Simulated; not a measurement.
Input of a run:

The input input.yaml:

```yaml
crystal:
  lattice:
    - [4.0365, 0.0, 0.0]
    - [-2.01825, 3.4957115424, 0.0]
    - [0.0, 0.0, 5.1262]
  atoms:
    - { symbol: Te, position: [0.6666666667, 0.3333333333, 0.75] }
    - { symbol: Te, position: [0.3333333333, 0.6666666667, 0.25] }
    - { symbol: Pd, position: [0.0, 0.0, 0.0] }
hamiltonian:
  xc: blyp
  pseudopotentials: { kind: paw }
  dispersion: d3bj
kpoints:
  mp_grid: { grid: [8, 8, 5] }
scf:
  occupations: { method: fermi_dirac, width: 0.05 }
output:
  forces: true
  stress: true
relax:
  f_tol: 0.01
  max_steps: 40
  cell: { stress_tol: 0.05 }
```

Potentials or basis: built-in PAW.

The run is started by

```sh
$ dft run input.yaml --threads 2 --pin off --max-ram 5632MiB --backend cpu --events-out ev --progress --plain --runs-dir out
```

Task: Predict the space group after relaxing (to 0.05 Å).

Result: P-3m1 (No. 164).

Task: What does it give for the relaxed volume?

Result: 24.17 Å³/atom.

Final structure:
```
Te Pd
1.0
     4.05707    0.00000    0.00000
    -2.02854    3.51353    0.00000
     0.00000    0.00000    5.08746
Te Pd
2 1
Cartesian
  2.0285 1.1712 3.6838
  0.0000 2.3424 1.4036
  0.0000 0.0000 0.0000
```

Caveat: the PAW data sets come from PBE, with cores solved anew for the run's functional, which leaves a small shift of forces and pressure. Spin-orbit coupling is left out, which matters for the levels of Te.

Time and hardware: the BLYP+D3(BJ) cell relaxation behind this (3 atoms in its input) took 55 s (wall time) on 2 threads of Intel Xeon at 2.5 GHz (Skylake/Cascade Lake), with a peak memory of 0.43 GiB. The host was shared with other jobs. The program was a development build.
